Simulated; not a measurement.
**Density of states of NbIr$_{3}$**

Space group Pm-3m (No. 221). a = 3.890 Å, b = 3.890 Å, c = 3.890 Å, α = 90.00°, β = 90.00°, γ = 90.00°
```json
{"atom": "Nb", "site": "1a", "symmetry": "m-3m", "x": "0.0000", "y": "0.0000", "z": "0.0000"}
{"atom": "Ir", "site": "3c", "symmetry": "4/mm.m", "x": "0.0000", "y": "0.5000", "z": "0.5000"}
```

The runs use the primitive cell with vectors (3.890, 0.000, 0.000), (0.000, 3.890, 0.000), (0.000, 0.000, 3.890) Å, to which the k mesh refers.

The cell comes from COD entry 1538111, which wasn't checked; take it as a given geometry.

No spin–orbit coupling, which matters for the heavy atoms here.

All numbers below come from DFT, LDA, all-electron LAPW, scalar-relativistic.

The runs use a Γ-centred 9×9×9 k mesh, Fermi–Dirac smearing of 0.03 eV, basis error target 1 meV/atom, no spin polarisation.

States per eV and cell, averaged over 0.6 eV, from -10.0 to 6.6 eV, with energies (bin centres) from the Fermi level; empty bins are left out. The partial columns, the largest 3 alone, are projections on Löwdin-orthogonalised atomic shells (those that the program's projection atoms carry: the occupied ones and, for some elements, an empty d or f shell; other empty shells have no column), summed over atoms of an element. Weights on diffuse s and p shells depend on that basis and aren't pure angular character.

| E (eV) | total | Ir 5d | Nb 4d | Ir 6s |
| --- | --- | --- | --- | --- |
| -9.8 | 0.04 | 0.00 | 0.00 | 0.02 |
| -9.2 | 0.19 | 0.00 | 0.00 | 0.12 |
| -8.6 | 0.31 | 0.01 | 0.00 | 0.21 |
| -8.0 | 0.49 | 0.04 | 0.01 | 0.32 |
| -7.4 | 1.17 | 0.30 | 0.10 | 0.64 |
| -6.8 | 2.04 | 0.96 | 0.36 | 0.63 |
| -6.2 | 4.71 | 2.87 | 0.81 | 0.75 |
| -5.6 | 5.21 | 4.02 | 0.64 | 0.32 |
| -5.0 | 3.63 | 3.02 | 0.40 | 0.08 |
| -4.4 | 4.47 | 3.67 | 0.56 | 0.11 |
| -3.8 | 4.70 | 3.84 | 0.50 | 0.21 |
| -3.2 | 4.88 | 3.87 | 0.52 | 0.28 |
| -2.6 | 6.69 | 5.22 | 1.00 | 0.24 |
| -2.0 | 4.77 | 3.63 | 0.74 | 0.15 |
| -1.4 | 5.00 | 3.83 | 0.67 | 0.15 |
| -0.8 | 3.33 | 2.51 | 0.44 | 0.10 |
| -0.2 | 1.88 | 1.47 | 0.20 | 0.06 |
| 0.4 | 1.76 | 1.32 | 0.35 | 0.03 |
| 1.0 | 3.60 | 1.83 | 1.62 | 0.06 |
| 1.6 | 5.02 | 2.27 | 2.39 | 0.15 |
| 2.2 | 3.68 | 1.64 | 1.68 | 0.22 |
| 2.8 | 3.56 | 1.58 | 1.30 | 0.44 |
| 3.4 | 1.51 | 0.48 | 0.59 | 0.26 |
| 4.0 | 0.83 | 0.22 | 0.37 | 0.10 |
| 4.6 | 0.47 | 0.08 | 0.12 | 0.04 |
| 5.2 | 1.20 | 0.16 | 0.29 | 0.24 |
| 5.8 | 1.82 | 0.20 | 0.30 | 0.49 |
| 6.4 | 1.34 | 0.11 | 0.12 | 0.45 |

Question: Which of the resolved shells contributes most within 0.3 eV of the Fermi level?

Answer: Ir 5d, with 78 % of all states there; Nb 4d follows with 12 %.

Question: Where is the centre of the filled Ir 5d states between -14 eV and the top of the filled states?

Answer: -3.47 eV from the Fermi level.

The run behind this (4 atoms in its input) needed 2.8 min of wall time on one thread of Arm Neoverse V2, with a peak memory of 0.71 GiB. Command: `dft run input.yaml --threads 1 --pin off --max-ram 4096MiB --backend cpu --events-out ev --progress --plain --runs-dir out`. The host was shared with other jobs. The program was a development build.
